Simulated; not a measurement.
The system is AlAs.

```
CELL_PARAMETERS angstrom
0.00000 2.83040 2.83040
2.83040 0.00000 2.83040
2.83040 2.83040 0.00000
ATOMIC_POSITIONS crystal
As 0.75000 0.75000 0.75000
Al 0.00000 0.00000 0.00000
```

Below is the output of the program for this cell. Logs are shortened: lines on timing, memory, paths and dates and some standing lists are left out, and cuts for length are marked.

```text
Warning: RAYON_NUM_THREADS=1 ignored (pool sized by the plan → 1); use --threads N
LAPW: plane waves up to 8.567 Å⁻¹, error target 1.0e-3 eV per atom; small_component_spin mean_spin; Al in spheres of 1.106 Å, 11 of its electrons in bands, Dirac shells []; As in spheres of 1.272 Å, 23 of its electrons in bands, Dirac shells [] (how accurate: hamiltonian.pseudopotentials.lapw.basis_error, Limitations)
Engine: dft, x86_64-unknown-linux-gnu
Pseudopotentials: kind: all_electron
Pseudopotential: As, LAPW, valence charge 23, lapw/all_electron/scalar/gaussian/As, Koelling and Harmon's equation, gaussian nucleus
Pseudopotential: Al, LAPW, valence charge 11, lapw/all_electron/scalar/gaussian/Al, Koelling and Harmon's equation, gaussian nucleus
Functional definition: PBEsol
  exchange = pbesol_x
  correlation = pbesol_c
Crystal: 2 atoms, lattice volume = 45.350 Å³
Basis set: ecut = 279.63641857507935 eV, 531 PW (Γ), exchange–correlation at level 2
Bands: 21, of which v1, the nominal top of the filled ones, is band 17 counted from 1 (16 counted from 0)
Symmetry: 24 space group operations
Space group: F-43m (ITA 216), of the structure as read, at distance tolerance 3.6e-5 Å
k-points: 16 of 216 (time reversal used)
Non-local potential: As, projectors of the file, none
Non-local potential: Al, projectors of the file, none
Initial density: superposition of atomic densities (chi_scale 0.1, normalization cell, long waves kept (reshape's long-wave potential 0.00 eV rms))
Initial wavefunctions: plane waves of lowest kinetic energy (no species holds an atomic orbital)
Functional: x = pbesol(κ = 0.804, μ = 0.12345679012345678), c = pbesol(β = 0.046)
[... 132 lines left out ...]
        0.537947      -0.000000       0.000000
       -0.000000       0.537947       0.000000
        0.000000       0.000000       0.537947
  P = ⅓ Tr σ = 0.5379 GPa (5.379 kbar)
--- Band table (eV; the first three rows and the last of 16) ---
  k-point 0: bands = ["-176.2983", "-119.8593", "-119.8593", "-119.8593", "-95.2482", "-56.9274", "-56.9274", "-56.9274", "-27.1249", "-27.1249", "-27.1249", "-27.1140", "-27.1140", "-4.6178", "7.2740", "7.2740", "7.2740", "9.2356", "11.5412", "11.5412", "11.5412"]
  k-point 1: bands = ["-176.2983", "-119.8593", "-119.8593", "-119.8593", "-95.2482", "-56.9274", "-56.9273", "-56.9273", "-27.1248", "-27.1247", "-27.1247", "-27.1139", "-27.1139", "-4.3491", "5.1571", "7.0104", "7.0104", "10.0340", "11.9773", "11.9773", "12.4126"]
  k-point 2: bands = ["-176.2983", "-119.8593", "-119.8593", "-119.8593", "-95.2482", "-56.9275", "-56.9274", "-56.9274", "-27.1247", "-27.1242", "-27.1242", "-27.1139", "-27.1139", "-3.6689", "2.7580", "6.6102", "6.6102", "9.5780", "12.1024", "12.1024", "14.6561"]
  k-point 15: bands = ["-176.2983", "-119.8593", "-119.8593", "-119.8593", "-95.2482", "-56.9275", "-56.9274", "-56.9274", "-27.1251", "-27.1237", "-27.1230", "-27.1143", "-27.1133", "-2.6224", "2.0803", "4.3116", "4.5581", "10.3560", "11.3363", "14.3399", "15.0614"]
--- Elastic constants: 2 strain directions × 2 members + reference (group order 24) ---
  dense FFT box of the reference and of every strained cell: 24×24×24
  strains applied: 11, 23; error gains: componentwise 1.00 (the most a stress slope's error grows in a printed constant), spectral 1.73 (1 for all six strains in a standard setting)
  C = ∂σ_k/∂η_j (tension-positive GPa; Voigt order 11 22 33 23 13 12):
       110.478     56.465     56.465     -0.000      0.000      0.000
        56.465    110.478     56.465      0.000     -0.000     -0.000
        56.465     56.465    110.478      0.000      0.000     -0.000
         0.000     -0.000     -0.000     52.025      0.000     -0.000
        -0.000     -0.000     -0.000     -0.000     52.025      0.000
         0.000     -0.000      0.000      0.000      0.000     52.025
  reference stress σ⁰ (GPa):     -0.538     -0.538     -0.538     -0.000     -0.000      0.000
  no Pulay correction (none for the plane-wave cutoff is built on LAPW): the batch's stresses and constants are at fixed plane waves
  C* (energy form; C + prestress term) asymmetry max|C*_kj − C*_jk| = 7.105e-15 GPa — a small one proves nothing (zero by symmetry where the batch's group is 432, −43m or m−3m); a large one is finite-difference/SCF noise where every solve meets its electron count
  moduli (Voigt/Reuss/Hill, GPa): K = 74.47/74.47/74.47   G = 42.02/37.96/39.99   E = 101.75   ν = 0.272
  mechanically stable: yes (min eigenvalue of sym C = 52.03 GPa)
  where every solve meets its electron count the energy-path curvature estimates C_jj along a normal strain and C_jj − ¼(σ⁰_aa + σ⁰_bb) along a shear (ab), closely only under elastic.basis: deformed
  strain η (Voigt 11):  stress-route row diagonal C_11 = 110.48 GPa, energy-path curvature d²(F+E_count)/dδ²/Ω₀ = 110.48 GPa
         δ    σ_11 (GPa)             F (eV)   n_scf  n_hpsi   n_pw
    -2.000e-3      -0.7592      -68076.2693449       7   17410    531   relax 0 steps, max|allowed force component| 1.04e-17 eV/Å
     2.000e-3      -0.3173      -68076.2699541       7   17362    531   relax 0 steps, max|allowed force component| 3.12e-17 eV/Å
  strain η (Voigt 23):  stress-route row diagonal C_44 = 52.03 GPa, energy-path curvature d²(F+E_count)/dδ²/Ω₀ = 52.29 GPa
         δ    σ_23 (GPa)             F (eV)   n_scf  n_hpsi   n_pw
    -2.000e-3      -0.1041      -68076.2696824       2    7722    531   relax 3 steps, max|allowed force component| 3.04e-7 eV/Å
     2.000e-3       0.1041      -68076.2696824       2    7736    531   relax 2 steps, max|allowed force component| 1.50e-6 eV/Å
```

Problem. Write the input and the command behind it.

Solution. Elastic constants with PBEsol, no spin polarisation. The files as run (others can give the same):

input.yaml
```yaml
crystal:
  lattice:
    - [0.0, 2.8304, 2.8304]
    - [2.8304, 0.0, 2.8304]
    - [2.8304, 2.8304, 0.0]
  atoms:
    - { symbol: As, position: [0.75, 0.75, 0.75] }
    - { symbol: Al, position: [0.0, 0.0, 0.0] }
kpoints:
  mp_grid: { grid: [6, 6, 6] }
scf:
  occupations: { method: fermi_dirac, width: 0.05 }
hamiltonian:
  xc: pbesol
  pseudopotentials: { kind: all_electron, lapw: { basis_error: 0.001 } }
output:
  forces: true
  stress: true
elastic:
  mode: relaxed_ion
  stencil: two_point
```

Potentials or basis: all-electron LAPW, scalar-relativistic.
Command:
```sh
$ dft run input.yaml --threads 1 --pin off --max-ram 3072MiB --backend cpu --events-out ev --progress --plain --runs-dir out
```

The PBEsol elastic-constant run behind this (2 atoms in its input) needed 61 s on one thread of Intel Xeon Platinum 8488C (Sapphire Rapids), with a peak memory of 0.39 GiB. The host was shared, so the time is rough. The program was a development build.
